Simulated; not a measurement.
Input and command of a plane-wave DFT calculation:

```yaml
crystal:
  lattice:
    - [0.0, 3.94956, 3.657]
    - [3.94956, 0.0, 3.657]
    - [3.94956, 3.94956, 0.0]
  atoms:
    - { symbol: Na, position: [0.25, 0.25, 0.25] }
    - { symbol: Na, position: [0.75, 0.75, 0.75] }
    - { symbol: Te, position: [0.0, 0.0, 0.0] }
basis:
  ecutwfc: 500
kpoints:
  mp_grid: { grid: [6, 6, 6] }
hamiltonian:
  xc: r2scan
scf:
  occupations: { method: gaussian, width: 0.05 }
output:
  forces: true
  stress: true
  eigenvalues: true
```

```bash
dft run input.yaml --threads 1 --pin off --max-ram 2560MiB --backend cpu --events-out ev --progress --plain --runs-dir out
```

Processor: Arm Neoverse V2, 1 thread, on a host shared with other jobs.

Problem. Estimate time, memory and problem size.

Solution. About 8 s on 1 thread of Arm Neoverse V2, with other jobs on the host, peak memory 0.68 GiB. It solves 21 bands at 30 k points (the mesh reduced by symmetry) with about 2925 plane waves, in 6 SCF iterations.
